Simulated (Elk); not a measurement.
Input of an Elk 11.2.3 (patched build) run:

The input run.py:

```python
from ase.io import read
from dftd3.ase import DFTD3
from dftd4.ase import DFTD4
from ase.calculators.elk import ELK, ElkProfile

atoms = read("POSCAR", format="vasp")
params = {
    'tasks': [[0]],
    'xctype': [100, 117, 130],
    'ngridk': [9, 9, 5],
    'rgkmax': 10.0,
    'gmaxvr': 20.0,
    'lmaxapw': 10,
    'lmaxo': 8,
    'nrmtscf': 1.5,
    'nxlo': 2,
    'lorbcnd': True,
    'nempty': 8,
    'epspot': 1e-06,
    'epsengy': 1e-05,
    'maxscl': 120,
    'stype': 3,
    'swidth': 0.001837466,
    'tforce': True,
}
atoms.calc = ELK(profile=ElkProfile(command="elk", sppath="./"), directory=".", **params)
print("forces (eV/A)")
print(atoms.get_forces().round(5))
print("energy (eV)", atoms.get_potential_energy())
for name, calc in [('D3', DFTD3(method='rpbe', damping='d3zero')), ('D3(BJ)', DFTD3(method='rpbe', damping='d3bj')), ('D4', DFTD4(method='rpbe'))]:
    copy = atoms.copy()
    copy.calc = calc
    print("dispersion", name, "energy (eV)", copy.get_potential_energy())
print("Fermi level (eV)", atoms.calc.get_fermi_level())
```

Potentials or basis: APW+lo converged.

The run is started by

```console
$ OMP_NUM_THREADS=4 python run.py
```

Task: Predict the equilibrium volume.

Result: 19.74 Å³/atom.

Task: Predict the pressure derivative of the bulk modulus.

Result: 4.2.

Task: What does it give for the bulk modulus at fixed shape and positions?

Result: 128 GPa.

Energy against volume, from the lowest point:
```
volume (Å³/atom)  energy (meV/atom)
          17.845              86.21
          18.225              53.18
          18.605              28.83
          18.984              12.34
          19.364               2.95
          19.744               0.00
          20.123               2.85
```

Caveat: the cell was scaled at fixed shape and fractional positions, which overstates the stiffness of a crystal with free parameters, most of all of layers and chains. Spin-orbit coupling is left out, which matters for the levels of Ta.

The RPBE+D4 equation of state behind this (3 atoms in its input) took 33 min (wall time) on 4 threads of Arm Neoverse N1. The host was shared with other jobs.
